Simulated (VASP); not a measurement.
**WO3: single point with PBE**

Crystal: WO3.

```
CELL_PARAMETERS angstrom
7.29800 0.00000 0.00000
-3.64900 6.32025 0.00000
0.00000 0.00000 3.89900
ATOMIC_POSITIONS crystal
W 0.50000 0.00000 0.00000
W 0.50000 0.50000 0.00000
W 0.00000 0.50000 0.00000
O 0.50000 0.00000 0.50000
O 0.50000 0.50000 0.50000
O 0.00000 0.50000 0.50000
O 0.21157 0.42313 0.00000
O 0.78843 0.21157 0.00000
O 0.57687 0.78843 0.00000
O 0.78843 0.57687 0.00000
O 0.21157 0.78843 0.00000
O 0.42313 0.21157 0.00000
```

The cell isn't the ideal one: ions relaxed at fixed cell.

```json
{
 "Program": "VASP 6.6.1",
 "Task": "single point",
 "Functional": "PBE",
 "Potentials or basis": "VASP PAW PBE potentials, release 64 (W_sv, O)",
 "Cutoff": "520 eV",
 "k mesh": "4 × 4 × 6",
 "Occupations": "fermi-dirac, width 0.02 eV",
 "Spin": "no spin polarisation",
 "Dipole correction": "no",
 "Further INCAR settings": "ALGO = Fast; EDIFF = 1e-07; NBANDS = 60"
}
```

| Property | Result |
| --- | --- |
| Pressure | 4.5 GPa |
| Largest force | 0.079 eV/Å |
| Band gap on the k mesh | 0.61 eV, indirect (least direct gap 1.50 eV) |

Forces on the atoms (eV/Å):
```
W    0.000  0.000  0.000
W    0.000  0.000  0.000
W    0.000  0.000  0.000
O    0.000  0.000  0.000
O    0.000  0.000  0.000
O    0.000  0.000  0.000
O    0.000 -0.079  0.000
O    0.069 -0.040  0.000
O    0.069  0.040  0.000
O    0.000  0.079  0.000
O   -0.069  0.040  0.000
O   -0.069 -0.040  0.000
```

Stress tensor (GPa, compression positive):
```
10.55  0.00  0.00
 0.00 10.55  0.00
 0.00  0.00 -7.66
```

Levels at points of the mesh, in eV from the valence-band top:
```csv
k point,band 44,band 45,band 46,band 47,band 48,band 49,band 50,band 51,band 52,band 53
"(0.00, 0.00, 0.00)",-1.25,-1.10,-0.94,-0.90,-0.90,0.61,0.72,0.72,2.42,2.42
"(0.50, 0.00, 0.00)",-1.28,-1.18,-0.92,-0.87,-0.82,0.68,2.56,2.64,2.65,2.68
"(0.00, 0.00, 0.50)",-1.30,-1.30,-0.08,0.00,0.00,2.45,2.45,3.77,3.82,3.82
"(0.50, 0.00, 0.50)",-0.73,-0.58,-0.54,-0.44,-0.03,2.69,3.56,3.81,4.16,4.29
```

It took 2.6 min on 1 thread of Intel(R) Xeon(R) 6975P-C (Granite Rapids) (shared host), peak memory 0.34 GiB.

Caveat: spin-orbit coupling is left out, which moves the levels of the heavy elements. A k mesh can miss the band edges.
